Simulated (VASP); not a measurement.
# SiRu (Pm-3m) in VASP: further runs

One crystal, SiRu, is run at these levels: LDA; tasks: single point.

All numbers are computed with VASP 6.6.1; they aren't measurements. Logs are shortened: lines on timing, memory, paths and dates and some standing lists are left out, and cuts for length are marked.

### 1 The cell of the first run

The structure is cubic, space group Pm-3m (No. 221). The conventional cell has a = 2.770 Å, b = 2.770 Å, c = 2.770 Å, α = 90.00°, β = 90.00°, γ = 90.00°. Si (site symmetry m-3m) is surrounded by 8 Ru at 2.40 Å. Around Ru (site symmetry m-3m) lie 8 Si at 2.40 Å.

The cell comes from a database or a generator and needn't be the stable form of this composition.

### 2 Single point, LDA (strain -0.050 along x and y, -0.050 along z, atoms carried along)

INCAR

```
  ALGO = Normal
  EDIFF = 1E-6
  ENCUT = 520
  ISIF = 2
  ISMEAR = 0
  LASPH = T
  LCHARG = F
  LREAL = F
  LWAVE = F
  NBANDS = 16
  NELM = 100
  PREC = Accurate
  SIGMA = 0.15
```

KPOINTS

```
k-points
0
Gamma
  16 16 16
```

POSCAR

```
SiRu
1.0
    2.7703178665      0.0000000000      0.0000000000
    0.0000000000      2.7703178665      0.0000000000
    0.0000000000      0.0000000000      2.7703178665
Si Ru
1 1
Direct
    0.5000000000      0.5000000000      0.5000000000
    0.0000000000      0.0000000000      0.0000000000
```

Potentials or basis: VASP PAW LDA potentials, release 64 (Si, Ru_pv).

Command:

```
$ cat potpaw_LDA.64/Si/POTCAR potpaw_LDA.64/Ru_pv/POTCAR > POTCAR
$ mpirun -np 1 vasp_std > vasp.out
```

OUTCAR:

```text
EDIFF = 1E-6
   ENCUT = 520
   ISIF = 2
   ISMEAR = 0
   LASPH = T
   LREAL = F
   NELM = 100
   PREC = Accurate

 ion  position               nearest neighbor table
   1  0.500  0.500  0.500-   2 2.40   2 2.40   2 2.40   2 2.40   2 2.40   2 2.40   2 2.40   2 2.40

   2  0.000  0.000  0.000-   1 2.40   1 2.40   1 2.40   1 2.40   1 2.40   1 2.40   1 2.40   1 2.40

  LATTYP: Found a simple cubic cell.
 ALAT       =     2.7703178665

  Lattice vectors:

 A1 = (   2.7703178665,   0.0000000000,   0.0000000000)
 A2 = (   0.0000000000,   2.7703178665,   0.0000000000)
 A3 = (   0.0000000000,   0.0000000000,   2.7703178665)

Analysis of symmetry for initial positions (statically):
=====================================================================
 Subroutine PRICEL returns:
 Original cell was already a primitive cell.

 Routine SETGRP: Setting up the symmetry group for a
 simple cubic supercell.

 Subroutine GETGRP returns: Found 48 space group operations
 (whereof 48 operations were pure point group operations)
 out of a pool of 48 trial point group operations.

The static configuration has the point symmetry O_h .

Analysis of symmetry for dynamics (positions and initial velocities):
=====================================================================
 Subroutine PRICEL returns:
 Original cell was already a primitive cell.

 Routine SETGRP: Setting up the symmetry group for a
 simple cubic supercell.

 Subroutine GETGRP returns: Found 48 space group operations
 (whereof 48 operations were pure point group operations)
 out of a pool of 48 trial point group operations.

The dynamic configuration has the point symmetry O_h .

 Subroutine INISYM returns: Found 48 space group operations
 (whereof 48 operations are pure point group operations),
 and found     1 'primitive' translations

----------------------------------------------------------------------------------------

                                     Primitive cell

  volume of cell :      21.2613

  direct lattice vectors                    reciprocal lattice vectors
     2.770317867  0.000000000  0.000000000     0.360969408  0.000000000  0.000000000
     0.000000000  2.770317867  0.000000000     0.000000000  0.360969408  0.000000000
     0.000000000  0.000000000  2.770317867     0.000000000  0.000000000  0.360969408

  length of vectors
     2.770317867  2.770317867  2.770317867     0.360969408  0.360969408  0.360969408

  position of ions in fractional coordinates (direct lattice)
     0.500000000  0.500000000  0.500000000
[... 75 lines left out ...]
   LASPH  =      T    aspherical Exc in radial PAW
   ENCUT  =  520.0 eV  38.22 Ry    6.18 a.u.   5.15  5.15  5.15*2*pi/ulx,y,z
   NELM   =    100;   NELMIN=  2; NELMDL= -5     # of ELM steps
   EDIFF  = 0.1E-05   stopping-criterion for ELM
   LREAL  =      F    real-space projection
   EDIFFG = 0.1E-04   stopping-criterion for IOM
   NSW    =      0    number of steps for IOM
   IBRION =     -1    ionic relax: 0-MD 1-quasi-New 2-CG
   NFREE  =      0    steps in history (QN), initial steepest desc. (CG)
   ISIF   =      2    stress and relaxation
   ISYM   =      2    0-nonsym 1-usesym 2-fastsym
   POTIM  = 0.5000    time-step for ionic-motion
   TEBEG  =    0.0;   TEEND  =   0.0 temperature during run
   PSTRESS=    0.0 pullay stress
   NELECT =      18.0000    total number of electrons
   NUPDOWN=      -1.0000    fix difference up-down
   EMIN   =  10.00;   EMAX   =-10.00  energy-range for DOS
   EFERMI =   0.00;   METHOD = LEGACY
   ISMEAR =     0;   SIGMA  =   0.15  broadening in eV -4-tet -1-fermi 0-gaus
   EFERMI_NEDOS =   21; number of points for ismear=-14 and -15
   IALGO  =     38    algorithm
   IMIX   =      4    mixing-type and parameters
     AMIX     =   0.40;   BMIX     =  1.00
     AMIX_MAG =   1.60;   BMIX_MAG =  1.00
  volume/ion in A,a.u.               =      10.63        71.74
  Fermi-wavevector in a.u.,A,eV,Ry     =   1.548707  2.926633 32.633504  2.398495
  Thomas-Fermi vector in A             =   2.653619
   LORBIT       =      0    0 simple, 1 ext, 2 COOP (PROOUT), +10 PAW based schemes
   GGA     = CA    functional components
   LHFCALC =     F    Hartree Fock is set to
   AEXX    =    0.0000 exact exchange contribution
   IVDW    =     0    specifies the selected vdW correction
   LEPSILON=     F    determine dielectric tensor
   LRPA    =     F    only Hartree local field effects (RPA)
 non-spin polarized calculation
 Gauss-broadening in eV      SIGMA  =   0.15
  energy-cutoff  :      520.00
  volume of cell :       21.26
 maximum number of plane-waves:       587
 NGX is ok and might be reduce to    24
   NGX = 11   NGY = 11   NGZ = 11

 number of electron      18.0000001 magnetization

 Free energy of the ion-electron system (eV)
  ---------------------------------------------------
  ext. energy  EPLUGINS =         0.00000000
  ---------------------------------------------------
  free energy    TOTEN  =       -17.62781762 eV

  energy without entropy =      -17.62482903  energy(sigma->0) =      -17.62632333

 E-fermi :  16.4904     XC(G=0): -14.2488

 val. band max:       16.4531859510   @ k =   0.5000   0.5000   0.2500
 cond. band min:      16.5219644580   @ k =   0.4375   0.4375   0.3125
 fundamental gap:      0.0687785070
 Fermi energy:        16.4904360957

 k-point     1 :       0.0000    0.0000    0.0000
  band No.  band energies     occupation
      1     -26.6931      2.00000
      2     -26.6931      2.00000
      3     -26.6931      2.00000
      4       1.7208      2.00000
      5       9.7701      2.00000
      6       9.7701      2.00000
[... 433 lines left out ...]
      3     -26.6401      2.00000
      4       6.1478      2.00000
      5       7.1020      2.00000
      6      11.2258      2.00000
[... 8 lines left out ...]
     15      26.6577      0.00000
     16      27.0641      0.00000

 [... further k-points ...]
[... 5 lines left out ...]
  --------------------------------------------------------------------------------------
  -------------------------------------------------------------------------------------
  Total        6.9179904      6.9179904      6.9179904     -0.0000000     -0.0000000     -0.0000000
  in kB      521.3168121    521.3168121    521.3168121     -0.0000000     -0.0000000     -0.0000000
  external PRESSURE =     521.3168121 kB  Pullay stress =       0.0000000 kB

 VOLUME and BASIS-vectors are now :
 -----------------------------------------------------------------------------
  energy-cutoff  :      520.00
  volume of cell :       21.26
      direct lattice vectors                 reciprocal lattice vectors
     2.770317867  0.000000000  0.000000000     0.360969408  0.000000000  0.000000000
     0.000000000  2.770317867  0.000000000     0.000000000  0.360969408  0.000000000
     0.000000000  0.000000000  2.770317867     0.000000000  0.000000000  0.360969408

 POSITION                                       TOTAL-FORCE (eV/Angst)
 -----------------------------------------------------------------------------------
      1.38516      1.38516      1.38516         0.000000      0.000000      0.000000
      0.00000      0.00000      0.00000         0.000000      0.000000      0.000000
 -----------------------------------------------------------------------------------
    total drift:                                0.000000      0.000000      0.000000

  FREE ENERGIE OF THE ION-ELECTRON SYSTEM (eV)
  ---------------------------------------------------
  free  energy   TOTEN  =       -17.6278176197 eV

  energy  without entropy=      -17.6248290307  energy(sigma->0) =      -17.62632333
```

stdout:

```text
POSCAR found type information on POSCAR SiRu
 POSCAR found :  2 types and       2 ions
 scaLAPACK will be used
 LDA part: xc-table for (Slater(with rela. corr.)+CA(PZ))
 , standard interpolation
 POSCAR, INCAR and KPOINTS ok, starting setup
 FFT: planning ... GRIDC
 FFT: planning ... GRID_SOFT
 FFT: planning ... GRID
 WAVECAR not read
 entering main loop
```

It took 14 s on 1 thread of Intel Xeon 6975P-C (Granite Rapids), shared host; peak memory 0.16 GiB.

What came out:

| Property | Result |
| --- | --- |
| Free energy | -17.6278 eV |
| Pressure | 52.1 GPa |
| Band gap on the k mesh | none (metal or under the smearing width) |

Levels at points of the mesh, in eV from the Fermi level:
```
           k point  band 5  band 6  band 7  band 8  band 9  band 10  band 11  band 12  band 13  band 14
(0.00, 0.00, 0.00)   -6.72   -6.72   -1.34   -1.34   -1.34     2.72     2.72     2.72     9.79     9.79
(0.50, 0.00, 0.00)   -9.79   -5.49   -4.32   -4.32   -0.89     1.31     4.60     9.55     9.55    10.17
(0.50, 0.50, 0.00)   -5.83   -4.98   -4.98   -3.40   -3.40     0.67     4.43     5.08     6.37    10.17
(0.50, 0.50, 0.50)   -8.77   -8.77   -3.04    0.81    0.81     2.71     2.71     2.71     7.56     7.56
```

Caveat: so large a pressure means that the cell lies far from this level's equilibrium, or that cutoff or potentials fall short.

### 3 Single point, LDA (strain -0.050 along x and y, +0.000 along z, atoms carried along)

INCAR

```
SYSTEM = SiRu
  PREC = Accurate
  ENCUT = 520
  EDIFF = 1E-6
  ISMEAR = 0
  SIGMA = 0.15
  LREAL = .False.
  LASPH = .True.
  NELM = 100
  ALGO = Fast
  ISIF = 2
  LWAVE = .False.
  LCHARG = .False.
  GGA = CA
  NBANDS = 16
```

KPOINTS

```
Automatic mesh
0
Gamma
  16 16 16
  0 0 0
```

Changes to POSCAR since step 2:

```diff
@@ -4,3 +4,3 @@
     0.0000000000      2.7703178665      0.0000000000
-    0.0000000000      0.0000000000      2.7703178665
+    0.0000000000      0.0000000000      2.9161240700
 Si Ru
```

Potentials or basis: VASP PAW LDA potentials, release 64 (Si, Ru_pv).

Command:

```
$ cat potpaw_LDA.64/Si/POTCAR potpaw_LDA.64/Ru_pv/POTCAR > POTCAR
$ mpirun -np 1 vasp_std > vasp.out
```

It took 36 s on 1 thread of Intel Xeon 6975P-C (Granite Rapids), shared host; peak memory 0.24 GiB.

The run converged. Its results:

| Item | Value |
| --- | --- |
| Free energy | -17.8497 eV |
| Pressure | 29.0 GPa |
| Band gap on the k mesh | none (metal or under the smearing width) |

Stress tensor (GPa, compression positive):
```
36.69  0.00  0.00
 0.00 36.69  0.00
 0.00  0.00 13.51
```

Levels at points of the mesh, in eV from the Fermi level:
| k point | band 7 | band 8 | band 9 | band 10 | band 11 | band 12 |
| --- | --- | --- | --- | --- | --- | --- |
| (0.00, 0.00, 0.00) | -1.38 | -1.38 | -0.89 | 1.62 | 3.15 | 3.15 |
| (0.50, 0.00, 0.00) | -4.61 | -3.69 | -0.92 | 1.57 | 4.84 | 8.58 |
| (0.50, 0.50, 0.00) | -4.65 | -3.55 | -3.55 | 0.94 | 3.91 | 5.33 |
| (0.00, 0.00, 0.50) | -3.77 | -3.77 | -0.58 | 0.45 | 4.89 | 9.82 |
| (0.50, 0.00, 0.50) | -4.56 | -2.97 | -2.83 | 0.39 | 3.94 | 4.61 |
| (0.50, 0.50, 0.50) | -3.14 | 0.46 | 1.03 | 2.32 | 2.87 | 2.87 |

Caveat: so large a pressure means that the cell lies far from this level's equilibrium, or that cutoff or potentials fall short.

### 4 Single point, LDA (strain +0.000 along x and y, +0.050 along z, atoms carried along)

INCAR

```
  PREC = Accurate
  ENCUT = 520
  EDIFF = 1E-6
  ISMEAR = 0
  SIGMA = 0.15
  LREAL = F
  LASPH = T
  NELM = 100
  ALGO = Fast
  ISIF = 2
  LWAVE = F
  LCHARG = F
  NBANDS = 16
```

KPOINTS

```
Automatic mesh
0
Gamma
  16 16 16
```

POSCAR

```
SiRu
1.0
    2.9161240700      0.0000000000      0.0000000000
    0.0000000000      2.9161240700      0.0000000000
    0.0000000000      0.0000000000      3.0619302735
Si Ru
1 1
Direct
    0.5000000000      0.5000000000      0.5000000000
    0.0000000000      0.0000000000      0.0000000000
```

Command:

```
$ cat potpaw_LDA.64/Si/POTCAR potpaw_LDA.64/Ru_pv/POTCAR > POTCAR
$ mpirun -np 1 vasp_std > vasp.out
```

Run time: 37 s. Hardware: 1 thread of Intel Xeon 6975P-C (Granite Rapids), shared host; peak memory 0.26 GiB.

Results (log left out):

```
Free energy            : -17.9256 eV
Pressure               : -16.6 GPa
Band gap on the k mesh : none (metal or under the smearing width)
```

Stress tensor (GPa, compression positive):
```
-11.45   0.00   0.00
  0.00 -11.45   0.00
  0.00   0.00 -26.85
```

Levels at points of the mesh, in eV from the Fermi level:
```
           k point  band 5  band 6  band 7  band 8  band 9  band 10  band 11  band 12  band 13  band 14
(0.00, 0.00, 0.00)   -4.90   -4.82   -1.00   -1.00   -0.62     1.61     2.91     2.91     9.07     9.16
(0.50, 0.00, 0.00)   -8.00   -3.91   -3.64   -2.91   -0.65     1.29     5.56     8.04     8.43     8.51
(0.50, 0.50, 0.00)   -4.25   -3.98   -3.98   -2.68   -2.68     0.79     2.79     4.58     5.03    12.44
(0.00, 0.00, 0.50)   -8.00   -4.06   -2.98   -2.98   -0.38     0.42     5.61     8.39     8.39     9.67
(0.50, 0.00, 0.50)   -4.39   -4.37   -3.92   -2.23   -2.13     0.37     2.86     3.98     5.95    10.60
(0.50, 0.50, 0.50)   -6.76   -6.70   -3.43    0.43    0.86     2.50     2.88     2.88     5.79     5.79
```

Caveat: so large a pressure means that the cell lies far from this level's equilibrium, or that cutoff or potentials fall short.

### 5 Overview

| cell | gap on the mesh (eV) | pressure (GPa) |
| --- | --- | --- |
| strain -0.050 along x and y, -0.050 along z, atoms carried along | none | 52.1 |
| strain -0.050 along x and y, +0.000 along z, atoms carried along | none | 29.0 |
| strain +0.000 along x and y, +0.050 along z, atoms carried along | none | -16.6 |

Alike in all rows: task single point; level LDA; potentials or basis VASP PAW LDA potentials, release 64 (Si, Ru_pv); no spin polarisation; k mesh 16 × 16 × 16; cutoff (eV) 520; smearing gaussian 0.15 eV.

Caveats: so large a pressure means that the cell lies far from this level's equilibrium, or that cutoff or potentials fall short.

Total energies depend on the potentials used, so only differences within one code and one set of settings carry meaning.
